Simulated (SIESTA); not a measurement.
## BaMn2As2 under changes of volume

One of the cells (23.839 Å³/atom); the others are scaled copies at fixed shape and fractional positions:

```xyz
5
Lattice="-2.1175 2.1175 6.6456 2.1175 -2.1175 6.6456 2.1175 2.1175 -6.6456" Properties=species:S:1:pos:R:3 pbc="T T T"
Ba    0.0000    0.0000    0.0000
As    0.0000    0.0000    4.8104
As    0.0000    0.0000    8.4808
Mn    2.1175    0.0000    3.3228
Mn    0.0000    2.1175    3.3228
```

The cell is a database's computed one.

```yaml
Program: SIESTA 5.4.2
Functional: PBE
Potentials_or_basis: PseudoDojo 0.4 standard (PBE files)
Basis: TZDP (energy shift 0.01 Ry; d shell added on Ba)
Grid_cutoff: 800 Ry
Energy_shift: 0.01 Ry
k_mesh: 6 × 6 × 6
Occupations: fermi-dirac, width 0.05 eV
Spin: collinear spin, ferromagnetic start
Starting_moments: "[0.0, 0.0, 0.0, 4.0, 4.0] μB"
```

```csv
volume (Å³/atom),energy over the lowest point (meV/atom),pressure (GPa),moment (μB per cell),largest force (eV/Å)
22.866,0.00,0.1,7.82,0.040
23.352,0.86,-0.8,8.03,0.003
23.839,4.50,-1.8,8.20,0.073
24.325,11.10,-2.7,8.31,0.137
24.812,?,?,?,?
```

What does the run at 24.812 Å³/atom give?

Energy over the lowest point 20.37 meV/atom; pressure -3.4 GPa; moment 8.41 μB per cell; largest force 0.195 eV/Å.

Worked out: A Birch-Murnaghan fit of order 2 (a polynomial in V^(-2/3)) to the other rows has its minimum at 22.99 Å³/atom with B0 = V·E''(V) = 51 GPa at fixed shape and positions, which overstates the stiffness. It gives 20.04 meV/atom at 24.812 Å³/atom, against the run's 20.37, and -dE/dV = -3.3 GPa, against -3.4. A parabola through the other rows of the moment, of slope 0.0799 μB per Å³/atom there, extrapolates to 8.37 μB, against the run's 8.41.

Energies are extrapolated to zero smearing.

Caveats: this set's barium file shifts pressures by up to 1 GPa against other sets; semicore shells carry a single zeta, which can move pressures by several GPa and volumes by a few percent; the basis of atomic orbitals isn't converged, which shifts pressures, moduli and gaps; only a ferromagnetic start was run, and an antiferromagnetic order may lie lower in energy.

Time and hardware: 5 timed runs behind this (PBE single point; inputs of 5 atoms) took 5.9 to 8 min of wall time each (median 7.3 min), on one thread of Arm Neoverse V2. Launch command of the longest: `siesta BaMn2As2.fdf > BaMn2As2.out 2>&1`. The hosts were shared, so the times are rough.
